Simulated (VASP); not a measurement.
SnH8N2Cl6 (Panichiite), 17 atoms in the cell. The structure is cubic, space group Fm-3m (No. 225). The conventional cell has a = 10.064 Å, b = 10.064 Å, c = 10.064 Å, α = 90.00°, β = 90.00°, γ = 90.00°. Around Sn (site symmetry m-3m) lie 6 Cl at 2.46 Å. Around H (site symmetry 3m) lie 1 N at 1.03 Å. Around N (site symmetry -43m) lie 4 H at 1.03 Å. Cl (site symmetry 4mm) is surrounded by 1 Sn at 2.46 Å and 4 H at 2.79 Å. 

```yaml
Program: VASP 6.6.1
Task: single point
Functional: PBE
Potentials_or_basis: VASP PAW PBE potentials, release 64 (Sn_d, H, N, Cl)
Cutoff: 520 eV
k_mesh: 5 × 5 × 5
Occupations: fermi-dirac, width 0.02 eV
Spin: no spin polarisation
Dipole_correction: no
Further_INCAR_settings: LREAL = Auto; ALGO = Fast; EDIFF = 1e-07; NBANDS = 51
```

Potentials or basis: VASP PAW PBE potentials, release 64 (Sn_d, H, N, Cl).

Launch:

```sh
$ cat potpaw_PBE.64/Sn_d/POTCAR potpaw_PBE.64/H/POTCAR potpaw_PBE.64/N/POTCAR potpaw_PBE.64/Cl/POTCAR > POTCAR
$ mpirun -np 1 vasp_std > vasp.out
```

Hardware: 1 thread of Intel(R) Xeon(R) Platinum 8488C (Sapphire Rapids) (shared host).

**Question.** Estimate the wall time of this run.

**Answer.** Run time: 5.3 min on 1 thread of Intel(R) Xeon(R) Platinum 8488C (Sapphire Rapids), on a shared host, peak memory 0.43 GiB. Counts: scf iterations 17, k points 10.
